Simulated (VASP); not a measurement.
**BN in VASP: one cell, several levels of theory**

Zincblende BN, under +2.0 % biaxial strain in the (111) plane, free along [111] is computed at one geometry. Runs: PBE, r2SCAN.

Program: VASP 6.6.1. PAW datasets, plane waves. Computed at 0 K without zero-point motion; spin polarisation is off.

### Step 1. The structure to begin with

The cell comes from an earlier relaxation with r2SCAN in another program, then strained, with the atoms relaxed again.

Space group R3m (No. 160), trigonal; a = 2.603 Å, c = 6.233 Å in the conventional setting, 6.10 Å³ an atom. Near B stand 4 N at 1.56–1.59 Å; near N stand 4 B at 1.56–1.59 Å.

Structure file:

```xyz
2
Lattice="-0.0278 1.8131 1.8131 1.8131 -0.0278 1.8131 1.8131 1.8131 -0.0278" Properties=species:S:1:pos:R:3 pbc="T T T"
B     0.0000    0.0000    0.0000
N     0.8996    0.8996    0.8996
```

### Step 2. PBE

INCAR reads:

```
ENCUT = 520.000000
SIGMA = 0.020000
EDIFF = 1.00e-07
GGA = PE
PREC = Accurate
IBRION = -1
ISIF = 2
ISMEAR = -1
NBANDS = 11
NELM = 120
NSW = 0
LASPH = .TRUE.
LCHARG = .FALSE.
LWAVE = .FALSE.
LREAL = .FALSE.
```

KPOINTS reads:

```
KPOINTS created by Atomic Simulation Environment
0
Gamma
12 12 12
0 0 0
```

KPOINTS_OPT reads:

```
special points
7
Reciprocal
0.0000000000 0.0000000000 0.0000000000 1
-0.5000000000 -0.5000000000 0.0000000000 1
-0.3750000000 -0.3750000000 0.2500000000 1
-0.3750000000 0.0000000000 0.3750000000 1
0.0000000000 0.0000000000 0.5000000000 1
-0.5000000000 -0.2500000000 0.2500000000 1
0.0000000000 0.5000000000 0.5000000000 1
```

POSCAR reads:

```
B  N
 1.0000000000000000
    -0.0277811212000000    1.8131408530999999    1.8131408530999999
     1.8131408530999999   -0.0277811212000000    1.8131408530999999
     1.8131408530999999    1.8131408530999999   -0.0277811212000000
 B   N
   1   1
Cartesian
  0.0000000000000000  0.0000000000000000  0.0000000000000000
  0.8996251462500000  0.8996251462500000  0.8996251462500000
```

The run uses the recommended PBE PAW datasets (8 valence electrons a neutral cell).

The run is started by

```sh
$ mpirun -np 1 vasp_std
```

### Step 3. r2SCAN

INCAR reads:

```
ENCUT = 520.000000
SIGMA = 0.010000
EDIFF = 1.00e-07
ALGO = Normal
METAGGA = R2SCAN
PREC = Accurate
IBRION = -1
ISIF = 2
ISMEAR = 0
NBANDS = 11
NELM = 120
NSW = 0
LASPH = .TRUE.
LCHARG = .TRUE.
LELF = .TRUE.
LWAVE = .FALSE.
LREAL = .FALSE.
```

KPOINTS is that of step 2.

KPOINTS_OPT is that of step 2.

POSCAR is that of step 2.

**Question.** What will these runs give? Wanted: for each run, gap; pressure.

As calculated:

| level | gap (eV) | pressure (GPa) |
| --- | --- | --- |
| PBE | 4.37 | -8.13 |
| r2SCAN | 4.88 | -12.14 |

What this shows: The gap runs from 4.37 eV (PBE) to 4.88 eV (r2SCAN). At this one volume the pressure spans -12.1 GPa (r2SCAN) to -8.1 GPa (PBE): PBE wants the largest cell and r2SCAN the smallest.

**Sources of the measured values.**

Rhombohedral boron nitride is the layered sp² polytype with ABC stacking. X-ray diffraction on a film grown by chemical vapour deposition on AlN-buffered c-plane sapphire gives a spacing of 3.33 Å between basal planes, or c = 10.00 Å for the three-layer hexagonal cell [2]. Both figures come from the same reflection, at 26.7°. The film is mainly rhombohedral, with a less ordered turbostratic part that shows as a shoulder on this reflection [2].

The Raman spectrum of rBN powder is dominated by a peak at 1366 cm⁻¹, which hexagonal BN (hBN) shows at the same frequency [1]. A weak A₁ line at 790 cm⁻¹ is inactive in hBN [1], and so helps to tell the two stackings apart.

Cathodoluminescence of the powder at 5 K, from crystallites about 200 nm wide, has three large peaks at high energy, near 5.847, 5.878 and 5.919 eV [1]. With the help of ab initio calculations they are assigned to phonon replicas: the first to LA–LO₁ modes with a relevant ZO₂ contribution, the second to TA–TO₁ modes, and the third to the out-of-plane ZO₁ mode, whose replica is forbidden in centrosymmetric hBN [1]. Each peak lies below the indirect exciton by the energy of the emitted phonon, and the exciton itself lies below the quasiparticle gap, so none of the three is a band gap.

X-ray absorption of the same mixed film, recorded by total fluorescence yield at 20° grazing incidence, shows a broad σ* double peak at the boron K-edge, at 198.0 and 199.8 eV [2]. In hBN this feature has been ascribed to vibrational effects [2]. At the nitrogen K-edge the π* peak lies at 401.8 eV, and the σ* peak at 409 eV has a lower-energy companion at 406.8 eV [2].

Sources

[1] "Distinguishing different stackings in layered materials via luminescence spectroscopy" (2023, arXiv:2305.17554)
[2] "Rhombohedral and Turbostratic Boron Nitride Polytypes Investigated by X-ray Absorption Spectroscopy" (2022, arXiv:2212.07862)

Wall time of the runs with 2 atoms in the input: PBE single point, 20 s; r2SCAN single point, 74 s. They ran on one MPI rank of Intel Xeon Platinum 8488C. This isn't a like-for-like benchmark. The hosts were shared, so the times are rough.
